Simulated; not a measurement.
MgCd, space group Pm-3m: an all-electron equation of state, run with the DFT code, driven from Python.

`eos_lapw_mgcd.py`:
```python
'''All-electron equation of state of MgCd.'''

import dft as az
from ase.eos import EquationOfState
from ase.units import GPa
import numpy as np

vectors0 = np.array([
    [3.473096, 0.0, 0.0],
    [0.0, 3.473096, 0.0],
    [0.0, 0.0, 3.473096],
])
sites = [
    ('Mg', (0.5, 0.5, 0.5)),
    ('Cd', (0.0, 0.0, 0.0)),
]


def make_crystal(cell):
    crystal = az.Crystal(lattice=az.Lattice.of(cell))
    for symbol, position in sites:
        crystal = crystal.atom(symbol, position)
    return crystal


def main() -> None:
    volumes, energies = [], []
    for scale in np.linspace(0.92, 1.08, 5):
        cell = vectors0 * scale ** (1 / 3)
        setup = (
            make_crystal(cell).calculation()
            .occupations('fermi_dirac')
            .functional(az.Functional.PBESOL)
            .kpoints(8, 8, 8)
            .pseudopotentials('all_electron', lapw=True)
        )
        summary = setup.run(threads=1, backend='cpu').report
        volumes.append(abs(np.linalg.det(cell)) / len(sites))
        energies.append(summary['free_energy_ev'] / len(sites))
        print(f'{scale:.3f} {volumes[-1]:9.4f} A^3/atom {energies[-1]:16.5f} eV/atom  (estimated basis error {1000 * summary["lapw_basis_errors"]["total_ev_per_atom"]:.2f} meV/atom)')
    v0, e0, bulk = EquationOfState(volumes, energies, eos='birchmurnaghan').fit()
    print(f'V0 = {v0:.4f} A^3/atom, B0 = {bulk / GPa:.1f} GPa')


if __name__ == '__main__':
    main()
```

Its results, one of them left out:

| V (Å³/atom) | F less the lowest row shown (meV/atom) |
| --- | --- |
| 19.271 | 15.97 |
| 20.109 | 1.94 |
| 20.947 | 0.00 |
| 21.785 | ? |
| 22.623 | 22.76 |

What is the missing energy at 21.785 Å³ an atom?

A third-order Birch-Murnaghan fit, E = E0 + (9 V0 B0 / 16) [(t - 1)³ B' + (t - 1)² (6 - 4t)] with t = (V0/V)^(2/3), through the 4 rows shown gives V0 = 20.674 Å³, B0 = 48.4 GPa, B' = 4.83 and E0 = -0.53 meV. At V = 21.785 Å³, t = 0.96573, and the fit interpolates to 7.61 meV. The run gave 7.62 meV, a miss of 0.01 meV.

Notes:
- For a metal this k-point mesh is coarse: on a finer one energies can move by several to tens of meV an atom and pressures by half a GPa or more, differences at one mesh by less.
- The structure comes from a database of computed cells and needn't be a stable or known phase.
- The whole script took 26 s on 1 thread of Arm Neoverse V2, on a shared host, peak memory 0.38 GiB.
